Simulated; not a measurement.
Method: DFT PBE, scalar-relativistic, plane waves, PAW. Settings: cutoff 420 eV, Γ-centred meshes spaced at most about 0.3 Å⁻¹ (2π included), Gaussian smearing. No spin polarisation.

All energies are static (0 K, no zero-point motion).

Compare these two cells of LiH₃O₂, each relaxed at this level.

1.

```yaml
crystal:
  lattice:
    - [3.77396, -4.15974, 0.00000]
    - [3.77396, 4.15974, 0.00000]
    - [-1.20005, 0.00000, 3.02187]
  atoms:
    - { symbol: Li, position: [0.65381, 0.34619, 0.50000] }
    - { symbol: Li, position: [0.34619, 0.65381, 0.50000] }
    - { symbol: H, position: [0.98030, 0.24472, 0.13401] }
    - { symbol: H, position: [0.75528, 0.01970, 0.86599] }
    - { symbol: H, position: [0.01970, 0.75528, 0.86599] }
    - { symbol: H, position: [0.24472, 0.98030, 0.13401] }
    - { symbol: H, position: [0.26718, 0.26718, 0.65887] }
    - { symbol: H, position: [0.73282, 0.73282, 0.34113] }
    - { symbol: O, position: [0.79232, 0.20767, 0.00000] }
    - { symbol: O, position: [0.20767, 0.79232, 0.00000] }
    - { symbol: O, position: [0.28535, 0.28535, 0.37728] }
    - { symbol: O, position: [0.71465, 0.71465, 0.62272] }
```

2.

```yaml
crystal:
  lattice:
    - [2.35983, -6.03402, 0.00000]
    - [2.35983, 6.03402, 0.00000]
    - [-1.11723, 0.00000, 3.16332]
  atoms:
    - { symbol: Li, position: [0.82970, 0.17030, 0.75000] }
    - { symbol: Li, position: [0.17030, 0.82970, 0.25000] }
    - { symbol: H, position: [0.77993, 0.53551, 0.69287] }
    - { symbol: H, position: [0.22007, 0.46449, 0.30713] }
    - { symbol: H, position: [0.46449, 0.22007, 0.80713] }
    - { symbol: H, position: [0.00000, 0.00000, 0.50000] }
    - { symbol: H, position: [0.53551, 0.77993, 0.19287] }
    - { symbol: H, position: [0.00000, 0.00000, 0.00000] }
    - { symbol: O, position: [0.07454, 0.92546, 0.75000] }
    - { symbol: O, position: [0.67044, 0.32956, 0.75000] }
    - { symbol: O, position: [0.92546, 0.07454, 0.25000] }
    - { symbol: O, position: [0.32956, 0.67044, 0.25000] }
```

**Question.** Which would you expect to be lower, and how large is the difference?

**Answer.** Cell 1 is lower, by 105 meV/atom. Cell 1 has space group C2/m (No. 12), 7.9 Å³/atom and a gap of 4.76 eV on its mesh; cell 2 has space group C2/c (No. 15), 7.5 Å³/atom and a gap of 4.65 eV. Counting O atoms around H and Li (those within 1.25 times the shortest such distance or 1.15 times the sum of covalent radii; a plus sign parts nearer from farther groups; a slash parts the counts of unlike sites), cell 1 has Li 4, H 1 and cell 2 has Li 3+2, H 1/2. In cell 1, Li has 4 O at 1.99 Å; around H on a site of symmetry 1 lies 1 O at 1.02 Å; O on a site of symmetry 2 has 2 H at 1.02 Å and 2 Li at 1.99 Å; 2 more sites not described. In cell 2, Li has 3 O at 1.92–2.04 Å, 4 H at 2.10–2.22 Å and 2 O at 2.40 Å; around H on a site of symmetry 1 lie 1 O at 1.01 Å, 1 H at 1.66 Å, 1 O at 1.66 Å and 1 Li at 2.10 Å; O on its first site is surrounded by 2 H at 1.23 Å, 2 H at 1.66 Å and 2 Li at 2.04 Å; 2 more sites not described. Origin: cell 1, reached from a cell as deposited in COD, among other starts; cell 2, invented.

No dispersion correction is applied, so the spacing and binding between layers, chains or molecules are poorly described (C2/m), and this can change margins and order among such cells. Kohn–Sham gaps at this level usually fall short of measured ones. With hydrogen, zero-point motion can shift such differences by 10 meV/atom or more. Cells relaxed within their symmetry can be saddle points.
